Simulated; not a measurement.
The system is TaSe2.

```
Ta Se
1.0
     3.50985    0.00000    0.00000
    -1.75492    3.03962    0.00000
     0.00000    0.00000    6.59960
Ta Se
1 2
Direct
  0.00000 0.00000 0.00000
  0.33333 0.66667 0.24661
  0.66667 0.33333 0.75339
```

The cell is a database's computed one.

Program: an electronic-structure code. Alike in all runs: potentials or basis built-in PAW; cell as given. Hardware: 2 threads of Intel(R) Xeon(R) Platinum 8375C CPU @ 2.90GHz (Ice Lake), on a shared host.

Problem. Order these runs on this cell by their wall time, lowest first.
A. task band structure; level r2SCAN; spin SOC, no magnetisation; k mesh 7 × 7 × 3; cutoff (eV) 500; smearing fermi-dirac 0.05 eV; points for each segment of the path 14
B. task single point; level PBE; spin off; k mesh 9 × 9 × 4; cutoff (eV) 420; smearing gaussian 0.014 eV
C. task band structure; level revPBE; spin off; k mesh 9 × 9 × 4; cutoff (eV) 420; smearing fermi-dirac 0.05 eV; points for each segment of the path 14

Solution. B (1.6 s), C (5.1 s), A (60 s).
